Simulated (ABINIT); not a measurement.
The system is CrB2.

```
Cr B
1.0
     2.97000    0.00000    0.00000
    -1.48500    2.57210    0.00000
     0.00000    0.00000    3.07000
Cr B
1 2
Direct
  0.00000 0.00000 0.00000
  0.66667 0.33333 0.50000
  0.33333 0.66667 0.50000
```

```yaml
Program: ABINIT 10.8.3 (patched build)
Task: single point
Functional: PBEsol
Potentials_or_basis: JTH PAW PBE v2.0
Cutoff: 626 eV
k_mesh: 10 × 10 × 9
Occupations: fermi-dirac, width 0.05 eV
Spin: collinear spin, ferromagnetic start
Starting_moments: "[3.0, 0.0, 0.0] μB"
```

On this cell: pressure -11.1 GPa; largest force under 0.003 eV/Å; net moment 1.15 μB per cell; site moments Cr +1.12; B -0.01 μB; band gap on the k mesh none (metal or under the smearing width).

The same run follows on a disturbed copy (atoms moved at random, drawn with an rms of 0.05 Å):

```
CELL_PARAMETERS angstrom
2.97000 0.00000 0.00000
-1.48500 2.57210 0.00000
0.00000 0.00000 3.07000
ATOMIC_POSITIONS crystal
Cr 0.00986 0.02030 0.00282
B 0.66741 0.34116 0.48486
B 0.33311 0.65366 0.51382
```

Question: What does the disturbed cell give?

Answer: The energy (extrapolated to zero smearing) moves by +21.8 meV/atom; pressure -10.4 GPa; largest force 1.309 eV/Å; net moment 1.10 μB per cell; site moments Cr +1.07; B -0.01 μB; band gap on the k mesh none (metal or under the smearing width).

Forces in eV/Å, atoms in the order of the input:
```
Cr   0.038 -0.519 -0.088
B    0.533 -0.592  0.478
B   -0.571  1.111 -0.391
```

Stress tensor (GPa, compression positive):
```
 -6.42  -1.71   0.02
 -1.71 -10.94  -0.06
  0.02  -0.06 -13.84
```

Caveats: the PAW data sets were made with another functional, which shifts forces and pressure a little; a cell with one magnetic atom can't hold antiferromagnetic order, which such compounds often take; the atomic spheres overlap.

Run times: of two timed runs behind this (PBEsol single point; inputs of 3 atoms), the shorter took 74 s of wall time and the longer 2.7 min, on 1 to 4 threads or MPI ranks of Arm Neoverse V1 or Intel Xeon 6975P-C (Granite Rapids). Launch command of the longer: `mpirun --bind-to none -np 4 abinit run.abi > log 2>&1`. The hosts were shared with other jobs, which can slow a run.
